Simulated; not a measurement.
Runs of the program on MnPt. It takes space group P4/mmm (No. 123, tetragonal). Conventional cell: a = 2.830 Å, b = 2.830 Å, c = 3.660 Å, α = 90.00°, β = 90.00°, γ = 90.00°. Pt (site symmetry 4/mmm) is surrounded by 8 Mn at 2.71 Å and 4 Pt at 2.83 Å. Mn (site symmetry 4/mmm) has 8 Pt at 2.71 Å and 4 Mn at 2.83 Å as nearest neighbours.

| task | level | cell | cutoff (eV) | points for each segment of the path | gap on the mesh (eV) | pressure (GPa) | moment (μB) | relaxed volume (Å³/atom) |
| --- | --- | --- | --- | --- | --- | --- | --- | --- |
| band structure | HSE03 | as given | 420 | 4 | none | 8.2 | 4.57 | - |
| relaxation of cell and atoms | PBE0 | relaxed | 420 | - | none | 0.0 | 4.50 | 15.17 |
| relaxation of cell and atoms | HF | relaxed | 420 | - | none | 0.0 | (a) | 17.62 |
| single point | PBE0 | as given | 420 | - | none | 7.5 | 4.50 | - |
| single point | r2SCAN0 | as given | 500 | - | none | (b) | 4.50 | - |
| band structure | HSEsol | as given | 420 | 4 | none | 2.5 | 4.57 | - |
| single point | HF | as given | 420 | - | none | 29.5 | 4.50 | - |
| relaxation of cell and atoms | HSEsol | relaxed | 420 | - | none | 0.0 | 4.70 | 14.93 |

Alike in all rows: potentials or basis built-in PAW; spin collinear, ferromagnetic start; k mesh 5 × 5 × 4; smearing fermi-dirac 0.05 eV; the mesh is coarse, so values aren't converged.

Estimate the missing entries.

(a) 4.82; (b) 6.4.

Caveats: all runs use coarse meshes; the magnetic or orbital state may not be the lowest; the PAW data sets come from PBE, with cores solved anew for the run's functional, which leaves a small shift of forces and pressure; the thresholds are loose for stress (some runs); the plane-wave basis is chosen anew once the cell has moved, so the energies of steps on either side of that aren't comparable (some runs); spin-orbit coupling is left out, which moves the levels of the heavy elements (some runs); the volume moved by over 15 % (some runs); the volume moved by +20 % from the deposited cell, more than functionals usually miss (some runs).

A k mesh can miss the band edges, and the runs leave out spin-orbit coupling on Pt.

A gap of «none» marks a metal or a gap under the smearing width.

Run times: 8 timed runs behind this (inputs of 2 atoms) needed 29 s to 4.5 min of wall time each (median 84 s), on 2 threads of various AMD EPYC, Arm Neoverse and Intel Xeon processors, plus one NVIDIA H100 GPU for 3 of the runs. For example: HF single point, 29 s on 2 threads; r2SCAN0 single point, 29 s on 2 threads; HSEsol cell relaxation, 82 s on one NVIDIA H100 GPU, with 2 threads; HSEsol band structure, 86 s on 2 threads; HSE03 band structure, 2.2 min on 2 threads; PBE0 cell relaxation, 4.5 min on one NVIDIA H100 GPU, with 2 threads. The times give a sense of scale, and aren't a controlled comparison. The hosts were shared, so the times are rough. The program was a development build.
